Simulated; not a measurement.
**How much do the gradients of SrH2Br2O depend on the method?**

Cell: a computed structure from the Materials Project (it need not be an observed phase).

Space group Pnma (No. 62); a = 11.5913, b = 4.3361, c = 9.3518 Å.

```
site  Wyckoff  site symmetry       x       y       z
  Sr       4c            .m.  0.6887  0.2500  0.3870
  H5       4c            .m.  0.8787  0.7500  0.3061
  H9       4c            .m.  0.8779  0.7500  0.4726
Br13       4c            .m.  0.6006  0.7500  0.6132
Br17       4c            .m.  0.6159  0.7500  0.1538
   O       4c            .m.  0.8265  0.7500  0.3891
```

One atom of each set is listed.

First run. The numbers come from a DFT calculation (PBE, plane waves and PAW, scalar-relativistic, 420 eV cutoff, Γ-centred 2×5×3 k-points, Fermi–Dirac smearing 0.02 eV).

```
site  V_zz (10²¹ V/m²)     η
  Sr             -3.51  0.28
  H5              3.68  0.11
  H9              3.76  0.11
Br13              0.70  0.64
Br17             -4.92  0.16
   O            -13.58  0.83
```

Second run. The same atoms and settings, except that the functional is r2SCAN and the cutoff is 500 eV.

Task: What does the second run give?

Result: 

```tsv
site	V_zz	η	change of V_zz
Sr	-3.59	0.28	-0.08
H5	3.59	0.11	-0.09
H9	3.66	0.11	-0.10
Br13	0.77	0.55	+0.07
Br17	-4.79	0.17	+0.13
O	-14.06	0.82	-0.48
```

The largest change of V_zz is on O, from -13.58 to -14.06. In per cent, |V_zz| changes by +2 on Sr, -3 to -2 on H, -3 to +10 on Br, +4 on O (all sites that start above 0.5).

Without spin–orbit coupling (the program notes it for Sr) the gradients can shift by some per cent, and by up to a factor of two, as the program warns. The lattice is static: at room temperature water may turn and average the couplings of its hydrogen.
For the second run: The largest force is 0.6 eV/Å, so the atoms aren't at the calculated equilibrium and relaxing them would move these values.

Cost: of two timed runs behind this (inputs of 24 atoms), the shorter needed 48 s of wall time and the longer 99 s, on one thread of Intel Xeon Platinum 8259CL (Skylake/Cascade Lake). Launch command: `dft run input.yaml --threads 1 --pin off --max-ram 2560MiB --backend cpu --events-out ev --progress --plain --runs-dir out`. The hosts were shared, so the times are rough. The program was a development build.
